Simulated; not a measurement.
**Al3Cu: strain energy, fitted**

Al3Cu, P4/mmm, a = 2.803 Å, c = 7.676 Å. The structure is a Materials Project entry; whether it is the stable form wasn't checked. The program: PBE, PAW, 420 eV, Γ-centred 18×18×8 mesh on 4 atoms, Gaussian smearing 0.10 eV; no spin polarisation. Series: biaxial strain in the a-b plane, c and atoms relaxed; x is the strain in per cent. y is the free energy over the unstrained cell, V0 = 15.077 Å³/atom.

| x (%) | y (meV/atom) |
| --- | --- |
| -3.0 | 20.32 |
| -2.0 | 8.68 |
| -1.0 | 1.98 |
| 0.0 | 0.00 |
| 1.0 | ? |
| 2.0 | 6.97 |
| 3.0 | 15.31 |

Problem. Fit y = c2 x² + c3 x³ to the other rows, turn c2 into a modulus, and predict the missing energy.

Solution. Least squares on the rows shown. y = 1.9752 x² − 0.093859 x³. In eV per unit strain² c2 is 19.75; M is the biaxial modulus (E = M V0 ε²): 19.75 × 160.2 / (15.077) = 210 GPa. At x = 1.0 the fit asked for gives 1.88 meV/atom. The run gave 1.84 meV/atom, so the fit is 0.04 meV/atom too high, within the rms miss on the fitted rows (0.10 meV/atom).

Wall-clock times with 4 atoms in the input, where recorded: PBE single point, 6.7 s on one thread of Intel Xeon 6975P-C (Granite Rapids); PBE cell relaxation (6 runs), 48 to 76 s each on one thread of Arm Neoverse V2. Each time covers all that its run computed. The hosts were shared, so the times are rough. The program was a development build.
